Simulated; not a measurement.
**Ge: how the settings move a single-point run**

Question: which choices in the input matter for Ge?

Program: an electronic-structure code. Level of theory: reference: DFT, r2SCAN, all-electron LAPW, scalar-relativistic. These are calculated values, not measurements.

1 further run of the same task is left out (it didn't finish).

## 1. The starting structure

It takes space group I4_1/amd (No. 141, tetragonal). The conventional cell has a = 5.183 Å, b = 5.183 Å, c = 2.813 Å, α = 90.00°, β = 90.00°, γ = 90.00°. Ge (site symmetry -4m2) has 6 Ge at 2.69 to 2.81 Å as nearest neighbours.

Coordinates:

```xyz
2
Lattice="-2.5915 2.5915 1.4067 2.5915 -2.5915 1.4067 2.5915 2.5915 -1.4067" Properties=species:S:1:pos:R:3 pbc="T T T"
Ge    2.5915    0.0000    0.7033
Ge    0.0000    0.0000    1.4067
```

## 2. Reference

input.yaml

```yaml
crystal:
  lattice:
    - [-2.5915398167, 2.5915398167, 1.4066673013]
    - [2.5915398167, -2.5915398167, 1.4066673013]
    - [2.5915398167, 2.5915398167, -1.4066673013]
  atoms:
    - { symbol: Ge, position: [0.25, 0.75, 0.5] }
    - { symbol: Ge, position: [0.5, 0.5, 0.0] }
kpoints:
  mp_grid: { grid: [16, 16, 16] }
scf:
  occupations: { method: fermi_dirac, width: 0.05 }
hamiltonian:
  xc: r2scan
  pseudopotentials: { kind: all_electron, lapw: { basis_error: 0.0005 } }
output:
  forces: true
  stress: true
  eigenvalues: true
```

Run with:

```bash
$ dft run input.yaml --threads 1 --pin off --max-ram 2048MiB --backend cpu --events-out ev --progress --plain --runs-dir out
```

The main lines of its log:

```text
[...]
Basis set: ecut = 271.1643046648416 eV, 399 PW (Γ), FFT grids on a1+a2, a2, a3, exchange–correlation at level 3
[...]
k-points: 349 of 4096
[...]
SCF iter   1: F=—  HF=-114251.554065 eV  |F-HF|=—  |Δ(HF+E_count)|=         —  Δρ=1.36e-2  dr2=4.44e-2  dr2_τ=4.43e-3  ethr=1.01e-4  ⟨swp⟩=3.0  Hψ=62647  notcnv=0
preconditioner: auto → Kerker (q_TF=auto, 2.798 Å⁻¹)  [metal: Δε(μ)=0.013 eV  Ē_g=25.257 eV  σ=0.050 eV  W_gap=0.07  n_scr=16 (ndim 8)  ℏωp=32.0 eV  f_vac=0.000  D(μ)=0.66/eV (n_scr^D=4)]
SCF iter   2: F=—  HF=-114251.625203 eV  |F-HF|=—  |Δ(HF+E_count)|=   7.11e-2  Δρ=9.94e-3  dr2=2.70e-2  dr2_τ=1.05e-2  ethr=1.01e-4  ⟨swp⟩=2.5  Hψ=29136  notcnv=0
[...]
SCF iter   7: F=—  HF=-114251.666532 eV  |F-HF|=—  |Δ(HF+E_count)|=   2.08e-6  Δρ=2.23e-5  dr2=1.76e-7  dr2_τ=3.13e-8  ethr=3.13e-8  ⟨swp⟩=3.0  Hψ=28158  notcnv=0
SCF iter   8: F=-114251.666532 eV  HF=-114251.666532 eV  |F-HF|=1.52e-8  |Δ(HF+E_count)|=   4.37e-8  Δρ=6.42e-6  dr2=8.33e-9  dr2_τ=4.79e-10  ethr=4.00e-10  ⟨swp⟩=3.0  Hψ=28375  notcnv=0
[...]
SCF converged after 8 iterations
Free energy (F): -114251.666532 eV
[...]
E sigma→0 (E₀):  -114251.663651 eV
[...]
Fermi energy:    12.461351 eV
[...]
  P = ⅓ Tr σ = -1.0053 GPa (-10.053 kbar)
[...]
```

It took 83 s on 1 thread, shared host.

## 3. Changed: mp_grid.grid [5, 5, 5]

input.yaml: that of step 2 with these lines changed.

```diff
@@ -9,3 +9,3 @@
 kpoints:
-  mp_grid: { grid: [16, 16, 16] }
+  mp_grid: { grid: [5, 5, 5] }
 scf:
```

Run with:

```bash
$ dft run input.yaml --threads 1 --pin off --max-ram 2048MiB --backend cpu --events-out ev --progress --plain --runs-dir out
```

Log (excerpt; [...] marks lines left out):

```text
LAPW: plane waves up to 8.436 Å⁻¹, error target 5.0e-4 eV per atom; small_component_spin mean_spin; Ge in spheres of 1.343 Å, 22 of its electrons in bands, Dirac shells []
[...]
Pseudopotentials: kind: all_electron
Pseudopotential: Ge, LAPW, valence charge 22, Koelling and Harmon's equation, gaussian nucleus
Functional definition: r2SCAN
[...]
Crystal: 2 atoms, lattice volume = 37.789 Å³
Basis set: ecut = 271.1643046648416 eV, 399 PW (Γ), FFT grids on a1+a2, a2, a3, exchange–correlation at level 3
Bands: 27, of which v1, the nominal top of the filled ones, is band 22 counted from 1 (21 counted from 0)
Symmetry: 16 space group operations
Space group: I41/amd (ITA 141), of the structure as read, at distance tolerance 3.4e-5 Å
k-points: 18 of 125
[...]
SCF iter   1: F=—  HF=-114251.546982 eV  |F-HF|=—  |Δ(HF+E_count)|=         —  Δρ=1.35e-2  dr2=4.44e-2  dr2_τ=5.18e-3  ethr=1.01e-4  ⟨swp⟩=3.0  Hψ=3222  notcnv=0
[...]
the basis was enlarged: its passes take 434.8 KiB over the memory plan, 1 of 1 planned eigensolver slots
[...]
SCF iter   6: F=-114251.656302 eV  HF=-114251.656302 eV  |F-HF|=1.20e-7  |Δ(HF+E_count)|=   2.97e-6  Δρ=1.07e-5  dr2=3.11e-8  dr2_τ=1.45e-8  ethr=3.58e-9  ⟨swp⟩=3.0  Hψ=1484  notcnv=0
[...]
SCF converged after 6 iterations
Free energy (F): -114251.656302 eV
[...]
E sigma→0 (E₀):  -114251.649754 eV
Entropy (-TS):   -0.013096 eV (-6.548 meV/atom)
Fermi energy:    12.348574 eV
[...]
--- Forces (eV/Å), atoms counted from 1 ---
  atom   1  Ge    -0.00000000     0.00000000     0.00000000
  atom   2  Ge    -0.00000000     0.00000000     0.00000000
[...]
--- Stress (GPa, compression-positive) ---
        2.522573       0.000000       0.000000
        0.000000       2.522573       0.000000
        0.000000       0.000000      -5.746989
  P = ⅓ Tr σ = -0.2339 GPa (-2.339 kbar)
--- Band table (eV; the first three rows and the last of 18) ---
[...]
```

Wall time 6.4 s (1 thread, shared host).

Changing the k-point mesh moves the energy by +5.1 meV/atom, and the pressure goes from -1.0 to -0.2 GPa. Sampling errors of the energy have no fixed sign. Cost: 6 SCF cycles against 8, 6.4 s against 83 s. These settings are too coarse to quote as the system's properties.

## 4. Comparison

```csv
run,ending,energy change,pressure (GPa),gap (eV),force (eV/Å),cycles,time
reference,converged,0,-1.0,0.00,0.00,8,83 s
"1: mp_grid.grid [5, 5, 5]",converged,+5.1 meV/atom,-0.2,0.00,0.00,6,6.4 s
```

Residual by cycle in the longest SCF loop of each run; runs are numbered as in the table. The quantity is the density residual dr2, in eV.

```csv
cycle,reference,run 1
1,0.0444,0.0444
2,0.027,0.0155
3,0.00453,3.8e-5
4,0.0018,2.3e-5
5,2.2e-4,1.6e-6
6,1.4e-5,3.1e-8
7,1.8e-7,-
8,8.3e-9,-
```

**Reading.** Changing the k-point mesh moves the energy by +5.1 meV/atom, and the pressure goes from -1.0 to -0.2 GPa. Sampling errors of the energy have no fixed sign. Cost: 6 SCF cycles against 8, 6.4 s against 83 s.
